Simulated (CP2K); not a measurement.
**Ge: equation of state with PBE**

The system is Ge.

```
CELL_PARAMETERS angstrom
4.00068 0.00000 0.00000
2.00034 3.46469 0.00000
2.00034 1.15490 3.26654
ATOMIC_POSITIONS crystal
Ge 0.75000 0.75000 0.75000
Ge 0.50000 0.50000 0.50000
```

| Item | Value |
| --- | --- |
| Program | CP2K 2026.2 |
| Task | equation of state |
| Functional | PBE |
| Potentials or basis | POTENTIAL_UZH Ge GTH-PBE-q4; TZVP-MOLOPT-PBE-GTH basis |
| Density cutoff | 6123 eV |
| k mesh | 8 × 8 × 8 |
| Occupations | fermi-dirac, width 0.05 eV |
| Spin | no spin polarisation |
| SCF solver | diagonalisation with k points |
| Quickstep method | GPW |
| EPS_DEFAULT | 1.0E-10 |
| EPS_SCF | 1.0E-6 |
| MAX_SCF | 100 |
| SCF_GUESS | ATOMIC |
| k points reduced by the point group | yes |
| Mesh centred on Gamma | yes |
| CHOLESKY | OFF |
| EPS_EIGVAL | 1.0E-7 |
| MIXING METHOD | BROYDEN_MIXING |
| MIXING ALPHA | 0.4 |
| NBUFFER | 8 |
| NGRIDS | 5 |
| Basis sets | Ge TZVP-MOLOPT-PBE-GTH-q4 |
| Potentials | Ge GTH-PBE-q4 of POTENTIAL_UZH |
| ADDED_MOS | [10] |
| REL_CUTOFF (Ry) | 60 Ry |
| MIXING BETA (1/bohr) | 1.5 1/bohr |
| CUTOFF of the grids | 450 Ry |

```
Equilibrium volume : 24.02 Å³/atom (rough: see the caveat)
Bulk modulus       : 59 GPa (rough)
```

Energy against volume, from the lowest point:
```
volume (Å³/atom)  energy (meV/atom)
          21.281              71.64
          21.733              47.88
          22.186              29.60
          22.639              16.16
          23.092               6.98
          23.545               1.71
          23.997               0.00
```

All runs of the series together: 78 s on 1 thread of Arm Neoverse V2, with other jobs on the host.

Caveat: the minimum lies near or beyond the end of the volumes run; the basis of atomic orbitals isn't converged, which shifts pressures, moduli and gaps.
